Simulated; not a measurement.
The system is CrSBr.

```xyz
6
Lattice="3.5405 0.0000 0.0000 0.0000 4.7555 0.0000 0.0000 0.0000 8.3940" Properties=species:S:1:pos:R:3 pbc="T T T"
Br    1.7702    2.3777    2.8040
Br    0.0000    0.0000    5.5901
Cr    0.0000    2.3777    1.0178
Cr    1.7702    0.0000    7.3762
S     0.0000    0.0000    0.5918
S     1.7702    2.3777    7.8023
```

The cell is a database's computed one.

Base run:

| Property | Result |
| --- | --- |
| Program | unnamed code |
| Functional | PBEsol |
| Potentials or basis | built-in PAW |
| Cutoff | 420 eV (not typed: the program's choice for these potentials) |
| k mesh | 8 × 6 × 3 |
| Occupations | fermi-dirac, width 0.05 eV |
| Spin | collinear spin, ferromagnetic start |
| Starting moments | [0.0, 0.0, 3.0, 3.0, 0.0, 0.0] μB |
| Hubbard terms | Cr d U = 3 eV |

Its results: band gap on the k mesh 0.55 eV, indirect (least direct gap 0.60 eV); pressure -0.5 GPa; net moment 6.00 μB per cell; site moments Br -0.06; Cr +2.91; S -0.21 μB; largest force 0.092 eV/Å.

The run is repeated on the same cell with these changes: hubbard terms from Cr d U = 3 eV to none; hubbard projectors from ortho-atomic (the default) to none. What comes out?

Band gap on the k mesh 0.30 eV, direct; pressure -2.9 GPa; net moment 6.00 μB per cell; site moments Br +0.01; Cr +2.71; S -0.10 μB; largest force 0.342 eV/Å.

The U term pushes filled and empty states of the shell apart.

Caveats: odd divisions of the mesh miss points on the zone boundary, where band edges often lie, so the gap on the mesh can be too wide; only a ferromagnetic start was run, and an antiferromagnetic order may lie lower in energy; the PAW data sets come from PBE, with cores solved anew for the run's functional, which leaves a small shift of forces and pressure; the density of states is complete only up to the lowest level of the last band computed; the magnetic or orbital state may not be the lowest (some runs).

A k mesh can miss the band edges.

Cost: of two timed runs behind this (inputs of 6 atoms), the shorter needed 46 s of wall time and the longer 52 s, on 2 threads of Arm Neoverse V2. Launch command: `dft run input.yaml --threads 2 --pin off --max-ram 5632MiB --backend cpu --events-out ev --progress --plain --runs-dir out`. The hosts were shared, and the program was a development build.
